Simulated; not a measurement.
CuO:

```
Cu O
1.0
     2.34465   -1.71340    0.00000
     2.34465    1.71340    0.00000
    -0.86055    0.00000    5.05944
Cu O
2 2
Direct
  0.00320 0.49680 0.00000
  0.49680 0.00320 0.50000
  0.57140 0.40560 0.25370
  0.40560 0.57140 0.75370
```

Program: an electronic-structure code. Alike in all runs: potentials or basis built-in PAW; no spin polarisation; cell as given; k mesh 6 × 6 × 3; smearing fermi-dirac 0.05 eV; the mesh is coarse, so values aren't converged. Hardware: 2 threads of Arm Neoverse V1, with other jobs on the host.

Problem. Order these runs on this cell by their wall time, lowest first.
A. task band structure; level HSE06; cutoff (eV) 420; points for each segment of the path 4
B. task band structure; level PBEsol; cutoff (eV) 420; points for each segment of the path 14
C. task single point; level PBE0; cutoff (eV) 420
D. task band structure; level r2SCAN; cutoff (eV) 500; points for each segment of the path 14

Solution. B (8 s), D (16 s), C (65 s), A (300 s).

Caveats: all runs use coarse meshes; the run has no spin polarisation.

Runs at the PBE level aren't shown here.
